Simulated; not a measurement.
## How much do the gradients of PbF2 with Br replacing F depend on the method?

Cell: a supercell of PbF2 (space group Pnma) built from an entry of the Crystallography Open Database (COD), with the ions relaxed around the defect (PBE).

Space group Cm (No. 8); a = 12.8538, b = 7.7820, c = 9.9805 Å, β = 130.09°.

```
site  Wyckoff  site symmetry       x       y       z
 Pb1       2a              m  0.9547  0.0000  0.8990
 Pb2       2a              m  0.4207  0.0000  0.8577
 Pb3       4b              1  0.3089  0.2353  0.1036
 Pb5       4b              1  0.6899  0.7421  0.3974
 Pb7       2a              m  0.0389  0.0000  0.5986
 Pb8       2a              m  0.0626  0.5000  0.6162
  F9       2a              m  0.2602  0.0000  0.9125
 F10       2a              m  0.2797  0.5000  0.9434
 F11       4b              1  0.4763  0.7515  0.0599
 F13       4b              1  0.9166  0.7376  0.4384
 F15       2a              m  0.8310  0.0000  0.5726
 F16       2a              m  0.8441  0.5000  0.5625
  Br       2a              m  0.7018  0.0000  0.1874
 F18       2a              m  0.1914  0.0000  0.1605
 F19       4b              1  0.5614  0.2528  0.8364
 F21       4b              1  0.2235  0.2355  0.6675
 F23       2a              m  0.0281  0.0000  0.3385
 F24       2a              m  0.5338  0.0000  0.3446
```

One atom of each set is listed; the run and its k-mesh use a cell of 24 atoms with edges of 8.57, 9.98, 7.51 Å.

First run. The numbers come from a DFT calculation (PBE, plane waves and PAW, scalar-relativistic, 420 eV cutoff, Γ-centred 3×3×3 k-points, Fermi–Dirac smearing 0.01 eV).

```csv
site,V_zz (10²¹ V/m²),η
Pb1,-5.54,0.54
Pb2,-10.93,0.80
Pb3,-12.81,0.17
Pb5,-13.16,0.43
Pb7,3.71,0.32
Pb8,9.43,0.87
F9,1.68,0.19
F11,-2.53,0.63
F13,-1.86,0.21
F15,-1.67,0.05
Br,-5.91,0.07
F18,1.06,0.41
F23,-1.17,0.04
F24,-0.85,0.58
```

Second run. The same atoms and settings, except that the functional is r2SCAN and the cutoff is 500 eV.

Question: What does the second run give?

Answer: 

| site | V_zz | η | change of V_zz |
| --- | --- | --- | --- |
| Pb1 | -5.66 | 0.55 | -0.12 |
| Pb2 | -10.44 | 0.81 | +0.49 |
| Pb3 | -12.32 | 0.17 | +0.49 |
| Pb5 | -12.47 | 0.45 | +0.69 |
| Pb7 | 3.73 | 0.28 | +0.02 |
| Pb8 | 9.25 | 0.92 | -0.18 |
| F9 | 1.56 | 0.19 | -0.12 |
| F11 | -2.56 | 0.56 | -0.03 |
| F13 | -1.73 | 0.13 | +0.13 |
| F15 | -1.77 | 0.04 | -0.10 |
| Br | -5.76 | 0.05 | +0.15 |
| F18 | 0.96 | 0.54 | -0.10 |
| F23 | -1.01 | 0.08 | +0.16 |
| F24 | -0.86 | 0.40 | -0.01 |

The largest change of V_zz is on Pb5, from -13.16 to -12.47. In per cent, |V_zz| changes by -5 to +2 on Pb, -14 to +6 on F, -3 on Br (all sites that start above 0.5). Where |V_zz| stays above 0.1, η moves most on F24, from 0.58 to 0.40. The table leaves out 4 of the 18 sites, with |V_zz| up to 2.17; their tensors move by 0.15 at most along any direction. The statements above cover all sites.

The defect repeats with the cell of 24 atoms, so it feels its images: sites between two images don't show the values beside a lone defect, and zeros or small values of η there can come from the images' arrangement. F and Pb carry a gradient in the pure host already, so the values there aren't the defect's effect alone. The relaxation keeps the site symmetry m of the start, so the impurity can move only within its mirror plane; a start off the site could end lower. Spin–orbit coupling is left out, which by the program's warning shifts gradients at and beside heavy atoms such as Pb by some per cent, and by up to a factor of two.
For the first run: The cell keeps the host's lattice, where the PBE pressure is 7 GPa.

Cost: of two timed runs behind this (inputs of 24 atoms), the shorter needed 3.8 min of wall time and the longer 6.9 min, on one thread of Arm Neoverse V1. Launch command: `dft run input.yaml --threads 1 --pin off --max-ram 3072MiB --backend cpu --events-out ev --progress --plain --runs-dir out`. The machines were shared with other jobs. The program was a development build.
